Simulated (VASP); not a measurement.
A run of VASP 6.6.1 is set up as follows.

File POSCAR:

```
SnSeS
1.0
    3.7602027100      0.0000000000      0.0000000000
   -1.8801013550      3.2564310702      0.0000000000
    0.0000000000      0.0000000000      6.3640250100
Sn Se S
1 1 1
Direct
    0.3333333333      0.6666666667      0.0076460600
    0.0000000000      0.0000000000      0.7577104000
    0.6666666667      0.3333333333      0.2346445400
```

INCAR.step1

```
SYSTEM = SnSeS
ALGO = Normal
EDIFF = 1E-6
ENCUT = 520
GGA = CA
ISIF = 2
ISMEAR = 0
LASPH = .TRUE.
LCHARG = .TRUE.
LREAL = .FALSE.
LWAVE = .FALSE.
NELM = 100
PREC = Accurate
SIGMA = 0.02
```

The input KPOINTS.step1:

```
k-points
0
G
  8 8 4
  0 0 0
```

INCAR.step2

```
SYSTEM = SnSeS
ALGO = Normal
EDIFF = 1E-6
ENCUT = 520
GGA = CA
ICHARG = 11
ISIF = 2
ISMEAR = 0
LASPH = .TRUE.
LCHARG = .FALSE.
LREAL = .FALSE.
LWAVE = .FALSE.
NELM = 100
PREC = Accurate
SIGMA = 0.05
```

File KPOINTS.step2:

```
path GMKGALHA,LM,KH
10
line-mode
reciprocal
 0.0000000000  0.0000000000  0.0000000000  G
 0.5000000000  0.0000000000  0.0000000000  M

 0.5000000000  0.0000000000  0.0000000000  M
 0.3333333333  0.3333333333  0.0000000000  K

 0.3333333333  0.3333333333  0.0000000000  K
 0.0000000000  0.0000000000  0.0000000000  G

 0.0000000000  0.0000000000  0.0000000000  G
 0.0000000000  0.0000000000  0.5000000000  A

 0.0000000000  0.0000000000  0.5000000000  A
 0.5000000000  0.0000000000  0.5000000000  L

 0.5000000000  0.0000000000  0.5000000000  L
 0.3333333333  0.3333333333  0.5000000000  H

 0.3333333333  0.3333333333  0.5000000000  H
 0.0000000000  0.0000000000  0.5000000000  A

 0.5000000000  0.0000000000  0.5000000000  L
 0.5000000000  0.0000000000  0.0000000000  M

 0.3333333333  0.3333333333  0.0000000000  K
 0.3333333333  0.3333333333  0.5000000000  H
```

Potentials or basis: VASP PAW LDA potentials, release 64 (Sn_d, Se, S).

Launch:

```sh
$ cat potpaw_LDA.64/Sn_d/POTCAR potpaw_LDA.64/Se/POTCAR potpaw_LDA.64/S/POTCAR > POTCAR
$ cp INCAR.step1 INCAR
$ cp KPOINTS.step1 KPOINTS
$ mpirun -np 1 vasp_std > vasp.out
$ cp INCAR.step2 INCAR
$ cp KPOINTS.step2 KPOINTS
$ mpirun -np 1 vasp_std > vasp.out
```

(1) Predict the band gap on the k mesh.

(2) What does it give for the band gap along the path?

Results:

(1) 0.86 eV, indirect (least direct gap 1.21 eV).

(2) 0.84 eV, indirect (least direct gap 1.21 eV).

Caveat: the log is that of the step along the path at fixed density, whose energy, stress, charges and moments have no meaning; spin-orbit coupling is left out, which moves the levels of the heavy elements.

The LDA band structure behind this (3 atoms in its input) took 38 s (wall time) on one MPI rank of Intel Xeon 6975P-C (Granite Rapids). The host was shared with other jobs, which can slow a run.
